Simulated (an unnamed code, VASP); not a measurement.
**MoP: VASP beside the unnamed code**

INCAR

```
SYSTEM = MoP
  PREC = Accurate
  ENCUT = 520
  EDIFF = 1E-6
  ISMEAR = -1
  SIGMA = 0.05
  LREAL = .FALSE.
  LASPH = .TRUE.
  NELM = 100
  ALGO = Normal
  ISIF = 2
  LWAVE = .FALSE.
  LCHARG = .FALSE.
  GGA = PE
```

File KPOINTS:

```
Automatic mesh
0
G
  10 10 8
  0 0 0
```

Contents of POSCAR:

```
MoP
1.0
    3.2230000000      0.0000000000      0.0000000000
   -1.6115000000      2.7911998764      0.0000000000
    0.0000000000      0.0000000000      3.1910000000
Mo P
1 1
Direct
    0.0000000000      0.0000000000      0.0000000000
    0.3333333333      0.6666666667      0.5000000000
```

The input input.yaml:

```yaml
crystal:
  lattice:
    - [3.223, 0.0, 0.0]
    - [-1.6115, 2.7911998764, 0.0]
    - [0.0, 0.0, 3.191]
  atoms:
    - { symbol: Mo, position: [0.0, 0.0, 0.0] }
    - { symbol: P, position: [0.3333333333, 0.6666666667, 0.5] }
hamiltonian:
  xc: pbe
  pseudopotentials: { kind: paw }
kpoints:
  mp_grid: { grid: [10, 10, 8] }
scf:
  occupations: { method: fermi_dirac, width: 0.05 }
output:
  forces: true
  stress: true
  eigenvalues: true
  write_density: true
  write_potential: true
  elf: true
  volumetric_format: npy
```

Change from the starting cell: strain = 0.0.

Alike in both runs: task single point; functional PBE; k mesh 10 × 10 × 8; occupations fermi-dirac, width 0.05 eV; no spin polarisation.

```csv
,VASP,unnamed code
version,VASP 6.6.1,unnamed code
potentials or method,"VASP PAW PBE potentials, release 64 (Mo_sv, P)",unnamed-code PAW
plane-wave cutoff (eV),520,420
valence electrons in the cell,19,19
```

```csv
,VASP,unnamed code,unnamed code less VASP
gap on the k mesh at the Fermi level (eV),none,none,-
pressure (GPa),2.7,2.6,-0.11
largest component of the traceless stress (GPa),0.43,0.43,-0.005
```

A gap of «none» marks a metal or a gap that the smearing closes.

Time and hardware:

|  | VASP | unnamed code |
| --- | --- | --- |
| wall time | not given | 1.7 s |
| run on | 1 core | 2 threads |
| processor | Intel Xeon 6975P-C (Granite Rapids) | Arm Neoverse V2 |
| launch command | `mpirun -np 1 vasp_std > vasp.out` | `dft run input.yaml --threads 2 --pin off --max-ram 5632MiB --backend cpu --events-out ev --progress --plain --runs-dir out` |

Each run was timed once on a host shared with other jobs, which can slow it. A run may also have computed things that aren't shown. The unnamed code was a development build.
